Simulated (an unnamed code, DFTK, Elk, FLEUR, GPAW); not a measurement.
## AgCl: energy against volume and a worked fit

```cif
data_structure
_symmetry_space_group_name_H-M 'P 1'
_symmetry_Int_Tables_number 1
_cell_length_a 3.8679
_cell_length_b 3.8679
_cell_length_c 3.8679
_cell_angle_alpha 60.000
_cell_angle_beta 60.000
_cell_angle_gamma 60.000
_cell_volume 40.92
loop_
_atom_site_label
_atom_site_type_symbol
_atom_site_fract_x
_atom_site_fract_y
_atom_site_fract_z
_atom_site_occupancy
Ag1 Ag 0.00000 0.00000 0.00000 1
Cl1 Cl 0.50000 0.50000 0.50000 1
```

The cell was scaled at fixed shape and fractions and run with GPAW, PAW data sets generated for this functional, cutoff 600 eV; PBEsol, k mesh 8 × 8 × 8 on the cell of 2 atoms, fermi-dirac occupations of 0.05 eV, no spin polarisation, no spin-orbit coupling. Energies are those that the program minimises, any entropy of the smearing included.

| V (Å³/atom) | energy over the lowest row (meV/atom) |
| --- | --- |
| 19.2309 | 10.389 |
| 19.6401 | 3.517 |
| 20.0492 | 0.188 |
| 20.4584 | 0.000 |
| 20.8676 | ? |
| 21.2768 | 7.532 |
| 21.6859 | 14.647 |

Q: Fit the third-order Birch-Murnaghan form, give V0, B0 and B′, and predict the energy left open.

A: With y = (V0/V)^(2/3), E = E0 + (9 V0 B0/16) [(y - 1)³ B′ + (y - 1)² (6 - 4y)]. Least squares through the rows shown give V0 = 20.2792 Å³/atom, E0 = -0.278 meV, B0 = 56.42 GPa (1 eV/Å³ = 160.218 GPa) and B′ = 5.30, with a largest miss of 0.004 meV. At V = 20.8676 the form with these constants gives 2.553 meV; the run gave 2.545 meV an atom. Other set-ups at this level, from all their volumes (Å³/atom, GPa): DFTK, PseudoDojo SR PBEsol 0.4.1 standard (PBEsol): V0 20.211, B0 56.66; Elk, all-electron APW+lo, large basis: V0 20.208, B0 56.63; FLEUR, all-electron, FLAPW: V0 20.216, B0 56.58; the unnamed code, all-electron LAPW, scalar-relativistic: V0 20.210, B0 56.58. Measured volume: 21.36 Å³/atom at 299.15 K (a printed reference work), so the fit lies -5.1 % from it. The runs are for a static lattice.

Wall time with 2 atoms in the input: PBEsol equation of state in the unnamed code, 49 s on one thread. The hosts were shared with other jobs. The unnamed code was a development build.
